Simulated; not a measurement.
Input and command of a calculation (plane waves; scalar-relativistic PAW potentials unless the input names others):

```yaml
crystal:
  lattice:
    - [-2.0135378402, 2.0135378402, 2.8475725219]
    - [2.0135378402, -2.0135378402, 2.8475725219]
    - [2.0135378402, 2.0135378402, -2.8475725219]
  atoms:
    - { symbol: Al, position: [0.75, 0.25, 0.5] }
    - { symbol: Al, position: [0.25, 0.75, 0.5] }
    - { symbol: Cu, position: [0.5, 0.5, 0.0] }
basis:
  ecutwfc: 420
kpoints:
  mp_grid: { grid: [14, 14, 14] }
hamiltonian:
  xc: scan0x
scf:
  occupations: { method: fermi_dirac, width: 0.15 }
  max_iter: 50
output:
  forces: true
  eigenvalues: true
  stress: true
```

```bash
dft run input.yaml --threads 1 --pin off --max-ram 3072MiB --backend cpu --events-out ev --progress --plain --runs-dir out
```

Q: Will this input run?

A: The program refuses it, because of an unknown functional (hamiltonian.xc: "pbe" → "scan0x"). With the sound run's settings it is accepted.

Abridged log:
```
Error: YAML parse error: error: line 15 column 7: hamiltonian.xc: unknown variant `scan0x`, expected one of `lda`, `lda-pw`, `pw92`, `pbe`, `pbesol`, `rpbe`, `revpbe`, `blyp`, `pbe0`, `revpbe0`, `b3lyp`, `b3lyp5`, `hse06`, `wpbeh`, `hiss`, `lc_wpbe`, `cam_b3lyp`, `hf`, `r2scan`, `r2scanh`, `r2scan0`, `r2scan50`
  --> <input>:15:7
   |
13 |   mp_grid: { grid: [14, 14, 14] }
14 | hamiltonian:
15 |   xc: scan0x
   |       ^ hamiltonian.xc: unknown variant `scan0x`, expected one of `lda`, `lda-pw`, `pw92`, `pbe`, `pbesol`, `rpbe`, `revpbe`, `blyp`, `pbe0`, `revpbe0`, `b3lyp`, `b3lyp5`, `hse06`, `wpbeh`, `hiss`, `lc_wpbe`, `cam_b3lyp`, `hf`, `r2scan`, `r2scanh`, `r2scan0`, `r2scan50`
16 | scf:
17 |   occupations: { method: fermi_dirac, width: 0.15 }
   |
```